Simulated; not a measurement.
# Hf3Ge: single point with PBE

The system is Hf3Ge.

```
Hf Ge
1.0
    -2.09397    2.09397    4.63807
     2.09397   -2.09397    4.63807
     2.09397    2.09397   -4.63807
Hf Ge
3 1
Direct
  0.50692 0.49406 0.99787
  0.25118 0.75250 0.50371
  0.73978 0.23912 0.48420
  0.98644 0.98935 0.99853
```

The cell comes from a database or a generator and needn't be the stable form of this composition.

The cell isn't the ideal one: atoms moved at random, drawn with an rms of 0.05 Å.

| Quantity | Value |
| --- | --- |
| Program | unnamed code |
| Task | single point |
| Functional | PBE |
| Potentials or basis | built-in PAW |
| Cutoff | 420 eV (not typed: the program's choice for these potentials) |
| k mesh | 9 × 9 × 9 |
| Occupations | fermi-dirac, width 0.05 eV |
| Spin | no spin polarisation |

```
Pressure               : 0.3 GPa
Largest force          : 0.585 eV/Å
Band gap on the k mesh : none (metal or under the smearing width)
```

Forces in eV/Å, atoms in the order of the input:
```
Hf   0.230 -0.289 -0.274
Hf  -0.465 -0.266 -0.121
Hf   0.409  0.418  0.024
Ge  -0.174  0.137  0.371
```

Stress tensor (GPa, compression positive):
```
 0.48  0.04  0.23
 0.04 -0.02 -0.21
 0.23 -0.21  0.52
```

Levels at points of the mesh, in eV from the Fermi level:
| k point | band 44 | band 45 | band 46 | band 47 | band 48 | band 49 |
| --- | --- | --- | --- | --- | --- | --- |
| (0.00, 0.00, 0.00) | -1.57 | -0.88 | -0.47 | 0.24 | 0.46 | 0.50 |

It took 110 s on 2 threads of Intel(R) Xeon(R) Processor @ 2.50GHz (Skylake/Cascade Lake), on a shared host, peak memory 1.3 GiB.

The run has no spin-orbit coupling, so splittings on Hf are missing.
